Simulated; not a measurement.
## Trial inputs on BaZn

The reference input for the program (plane-wave DFT with PAW):

```yaml
crystal:
  lattice:
    - [4.07851334, 0.0, 0.0]
    - [0.0, 4.07851334, 0.0]
    - [0.0, 0.0, 4.07851334]
  atoms:
    - { symbol: Ba, position: [0.0, 0.0, 0.0] }
    - { symbol: Zn, position: [0.5, 0.5, 0.5] }
basis:
  ecutwfc: 420
kpoints:
  mp_grid: { grid: [4, 4, 4] }
hamiltonian:
  xc: pbe
scf:
  occupations: { method: gaussian, width: 0.1 }
output:
  forces: true
  stress: true
  eigenvalues: true
```

Command:

```bash
dft run input.yaml --threads 1 --pin off --max-ram 1331MiB --backend cpu --events-out ev --progress --plain --runs-dir out
```

The run converges in 8 SCF iterations on 10 irreducible k-points: pressure -0.16 GPa, no gap.

The inputs are trials, many of them unsound on purpose. Their numbers show the effect of the settings and aren't properties of the material. Each trial's input is given as a difference from the reference's; energies are extrapolated to zero smearing where there is one, and pressure is positive in compression.

Question: Trial 1 (volume scaled):

```diff
 crystal:
   lattice:
-    - [4.07851334, 0.0, 0.0]
-    - [0.0, 4.07851334, 0.0]
-    - [0.0, 0.0, 4.07851334]
+    - [3.6956672865, 0.0, 0.0]
+    - [0.0, 3.6956672865, 0.0]
+    - [0.0, 0.0, 3.6956672865]
 kpoints:
-  mp_grid: { grid: [4, 4, 4] }
+  mp_grid: { grid: [2, 2, 2] }
 hamiltonian:
+  dispersion: d3bjatm
```

What does the program give?

Answer: The run converges in 7 SCF iterations on 4 irreducible k-points: pressure 6.30 GPa, no gap.

Question: Trial 2:

```diff
 basis:
-  ecutwfc: 420
+  precision: f64
 scf:
+  mixing: { algorithm: broyden, beta: 0.044, ndim: 3 }
+  initial_density: { chi_scale: 0, normalization: atom }
+  max_iter: 97
 output:
-  stress: true
+  stress: false
```

What does the program give?

Answer: The run converges in 32 SCF iterations on 10 irreducible k-points: the reference's energy to 0.01 meV per atom, no gap.

Question: Trial 3:

```diff
 basis:
-  ecutwfc: 420
+  ecutwfc: "17 Ry"
 kpoints:
-  mp_grid: { grid: [4, 4, 4] }
+  mp_grid: { grid: [1, 1, 1], shift: [0, 0, 0.5] }
 scf:
-  occupations: { method: gaussian, width: 0.1 }
+  occupations: { method: cold, width: "0.02 Ry" }
+  algorithm: density_mixing
+  max_iter: 85
+relax:
+  adjacent_minimum: "off"
+  f_tol: 0.01
+  max_steps: 5
+  cell: { fix: [shape] }
+magnetization:
+  spin_polarized: true
+  initial_magnetization: 5.0
```

What does the program give?

Answer: It warns that the cutoff lies under the recommended one, 420 eV for these potentials; that the starting moments were lost. The run stops unconverged after 44 SCF iterations:

```text
Error: variable-cell relaxation did not converge after 5 `relax_step` rows, as none of its last 1 fresh-basis SCF(s) at a relaxed cell met both thresholds with a finite energy. The last misses `relax.cell.stress_tol`: largest allowed force component 1.31e-27 eV/Å (`relax.f_tol` 1.00e-2 eV/Å) …
```

Next try, with these keys changed back:

```diff
-relax:
-  adjacent_minimum: "off"
-  f_tol: 0.01
-  max_steps: 5
-  cell: { fix: [shape] }
```

The run converges in 13 SCF iterations on 1 irreducible k-point: energy 523 meV per atom above the reference, pressure 9.34 GPa (unreliable at so low a cutoff), gap on the sampled k-points 2.72 eV (the reference is a metal, so it comes from the sampling or the changed settings), cell moment 0.00 μB. It warns that the cutoff lies under the recommended one, 420 eV for these potentials; that the starting moments were lost; that the state wasn't tested for a lower one.

Question: Trial 4:

```diff
 kpoints:
-  mp_grid: { grid: [4, 4, 4] }
+  mp_grid: { grid: [2, 4, 3] }
 output:
+  populations: true
```

What does the program give?

Answer: The run converges in 8 SCF iterations on 12 irreducible k-points: energy 124 meV per atom below the reference, pressure -0.52 GPa, no gap. It warns that the mesh lowers the symmetry.

Question: Trial 5 (volume scaled):

```diff
 crystal:
   lattice:
-    - [4.07851334, 0.0, 0.0]
-    - [0.0, 4.07851334, 0.0]
-    - [0.0, 0.0, 4.07851334]
+    - [3.8740226996, 0.0, 0.0]
+    - [0.0, 3.8740226996, 0.0]
+    - [0.0, 0.0, 3.8740226996]
   atoms:
-    - { symbol: Zn, position: [0.5, 0.5, 0.5] }
+    - { symbol: Zn, position: [0.5, 0.5, 0.5], spin: 0.1 }
 basis:
-  ecutwfc: 420
+  xc_grid: 3
 kpoints:
-  mp_grid: { grid: [4, 4, 4] }
+  mp_grid: { grid: [2, 2, 2] }
+  band_path: { path: [[0, 0, 0], [0.5, 0, 0], [0.5, 0.5, 0.5]], npoints: 8 }
 hamiltonian:
+  dispersion: d3bj
 scf:
-  occupations: { method: gaussian, width: 0.1 }
+  occupations: { method: fermi_dirac, width: "600 K" }
+  lower_state_search: "off"
+  n_extra_bands: 30
 output:
+  populations: true
+magnetization:
+  spin_polarized: true
```

How does this run end?

Answer: The run converges in 11 SCF iterations on 4 irreducible k-points: pressure -0.38 GPa, no gap, cell moment 0.00 μB. It warns that the count of filled bands differs between k-points; that the starting moments were lost.

Question: Trial 6 (strained):

```diff
 crystal:
   lattice:
-    - [4.07851334, 0.0, 0.0]
-    - [0.0, 4.07851334, 0.0]
-    - [0.0, 0.0, 4.07851334]
+    - [4.0473987239, 0.0233265519, 0.0107166819]
+    - [0.0233265519, 4.0265272575, 0.0230088427]
+    - [0.0107166819, 0.0230088427, 4.0746490567]
 scf:
-  occupations: { method: gaussian, width: 0.1 }
+  occupations: { method: fixed }
+  max_iter: 68
```

What happens?

Answer: The run converges in 10 SCF iterations on 36 irreducible k-points: energy 192 meV per atom above the reference, pressure 2.49 GPa, no gap. It warns that bands overlap at the filling; that the bands looked metallic on the way.

Question: Trial 7 (left-handed cell):

```diff
 crystal:
   lattice:
-    - [4.07851334, 0.0, 0.0]
-    - [0.0, 4.07851334, 0.0]
-    - [0.0, 0.0, 4.07851334]
+    - [0.0, 4.07851334, 0.0]
+    - [4.07851334, 0.0, 0.0]
+    - [0.0, 0.0, 4.07851334]
 hamiltonian:
-  xc: pbe
+  xc: rpbe
 scf:
+  mixing: { ndim: 2, preconditioner: local_kerker, globalisation: backtrack }
+  initial_density: { chi_scale: 0, normalization: atom }
+  max_iter: 30
+  convergence: { dr2_threshold: "1e-5 eV" }
```

How does this run end?

Answer: The run converges in 8 SCF iterations on 10 irreducible k-points: pressure 1.10 GPa, no gap. It warns that the SCF threshold is loose for the forces; that the SCF threshold is loose for the stress.

Question: Trial 8:

```diff
 hamiltonian:
-  xc: pbe
+  xc: revpbe
 scf:
+  max_iter: 30
+  convergence: { dr2_threshold: "1e-8 eV" }
```

What happens?

Answer: The run converges in 9 SCF iterations on 10 irreducible k-points: pressure 0.76 GPa, no gap. It warns that the SCF threshold is loose for the stress.

Question: Trial 9:

```diff
 basis:
+  xc_grid: 2
 kpoints:
-  mp_grid: { grid: [4, 4, 4] }
+  mp_grid: { grid: [1, 4, 2] }
+  band_path: { path: [VBM, CBM], npoints: 5 }
 scf:
-  occupations: { method: gaussian, width: 0.1 }
+  occupations: { method: methfessel_paxton, width: 0.061 }
```

What does the program give?

Answer: The run converges in 9 SCF iterations on 6 irreducible k-points: energy 91.7 meV per atom below the reference, pressure 3.93 GPa, no gap. It warns that the mesh lowers the symmetry.

Question: Trial 10:

```diff
 hamiltonian:
-  xc: pbe
+  xc: lda
```

What happens?

Answer: The run converges in 7 SCF iterations on 10 irreducible k-points: pressure -2.98 GPa, no gap.

Question: Trial 11 (one atom moved):

```diff
 crystal:
   atoms:
-    - { symbol: Ba, position: [0.0, 0.0, 0.0] }
+    - { symbol: Ba, position: [0.0, 0.12259369, 0.0] }
-basis:
-  ecutwfc: 420
+basis: {}
 kpoints:
-  mp_grid: { grid: [4, 4, 4] }
+  mp_grid: { grid: [2, 2, 2] }
 hamiltonian:
-  xc: pbe
+  xc: revpbe
 scf:
-  occupations: { method: gaussian, width: 0.1 }
+  occupations: { method: fermi_dirac, width: "0.005 Ry" }
+magnetization:
+  spin_polarized: true
```

What happens?

Answer: The run converges in 14 SCF iterations on 6 irreducible k-points: pressure 0.59 GPa, largest force 0.912 eV/Å, no gap, cell moment 0.44 μB. It warns that no starting moments were given. Forces of revPBE on these PAW sets can be off by 10 %.

Question: Trial 12:

```diff
 hamiltonian:
+  hubbard: { sites: [{ species: Zn, l: d, u_eff: 4.7 }] }
 scf:
+  max_iter: 40
```

What happens?

Answer: The run converges in 9 SCF iterations on 10 irreducible k-points: pressure -0.07 GPa, no gap. It warns that the count of filled bands differs between k-points. Under a U the state reached may not be the lowest.

Timing: 14 timed runs behind this (inputs of 2 atoms; 1 unconverged or failed) lasted 2.2 to 30 s of wall time each (median 5.1 s), on one thread (processor not recorded). Among them: PBE+D3(BJ)+ATM single point, 2.4 s; LDA single point, 2.5 s; RPBE single point, 4.3 s; PBE single point (6 runs), 2.2 to 30 s each; PBE+U single point, 6 s; PBE+D3(BJ) single point, 8.6 s. Each time covers all that its run computed. The program was a development build.
